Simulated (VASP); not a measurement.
Runs of VASP 6.6.1 on SiO2. The structure is trigonal, space group P3_221 (No. 154). Conventional cell: a = 4.917 Å, b = 4.917 Å, c = 5.432 Å, α = 90.00°, β = 90.00°, γ = 120.00°. Si (site symmetry 2) has 4 O at 1.61 to 1.62 Å as nearest neighbours. O (site symmetry 1) has 2 Si at 1.61 to 1.62 Å as nearest neighbours. The cell comes from a database or a generator and needn't be the stable form of this composition.

```tsv
task	level	potentials or basis	cell	k mesh	cutoff (eV)	smearing	k mesh for the DOS	occupations for the DOS	ladder	gap on the mesh (eV)	pressure (GPa)	largest force (eV/Å)
single point	PBEsol	VASP PAW PBE potentials, release 64 (Si, O)	as given	6 × 6 × 5	520	gaussian 0.05 eV	-	-	-	5.83	(c)	0.20
dielectric tensor	LDA	VASP PAW LDA potentials, release 64 (Si, O)	as given	5 × 5 × 4	520	gaussian 0.02 eV	-	-	-	5.72	-	-
electron localisation function	LDA	VASP PAW LDA potentials, release 64 (Si, O)	as given	5 × 5 × 4	520	gaussian 0.02 eV	-	-	-	5.72	-1.3	0.03
single point	PBE	VASP PAW PBE potentials, release 64 (Si, O)	as given	6 × 6 × 5	520	fermi-dirac 0.05 eV	-	-	-	(b)	5.7	0.28
relaxation of cell and atoms	LDA	VASP PAW LDA potentials, release 64 (Si, O)	relaxed	6 × 6 × 4	600	gaussian 0.02 eV	-	-	gaps	5.83	0.0	0.01
optical spectrum	r2SCAN	VASP PAW PBE potentials, release 64 (Si, O)	as given	6 × 6 × 5	520	gaussian 0.1 eV	-	-	-	6.60	(a)	0.02
optical spectrum	LDA	VASP PAW LDA potentials, release 64 (Si, O)	as given	5 × 5 × 4	520	gaussian 0.02 eV	-	-	-	5.72	-1.3	0.03
```

Alike in all rows: no spin polarisation.

Q: Estimate the missing entries.

A: (a) 0.3; (b) 5.95; (c) 3.3.

Caveats: an odd mesh through Γ misses points on the zone boundary, where band edges often lie (some runs); the PAW data sets were made with another functional, which shifts forces and pressure a little (some runs).

Not every run made on this cell is shown here.

Cost: 7 timed runs behind this (inputs of 9 atoms) took 53 s to 11 min of wall time each (median 3.1 min), on 1 to 4 MPI ranks of various Intel Xeon processors. For example: PBEsol single point, 55 s on one MPI rank; PBE single point, 3.1 min on one MPI rank; LDA cell relaxation, 5.5 min on 4 MPI ranks. Launch command of the longest: `mpirun -np 1 vasp_std > vasp.out`. This isn't a like-for-like benchmark. The hosts were shared with other jobs, which can slow a run.
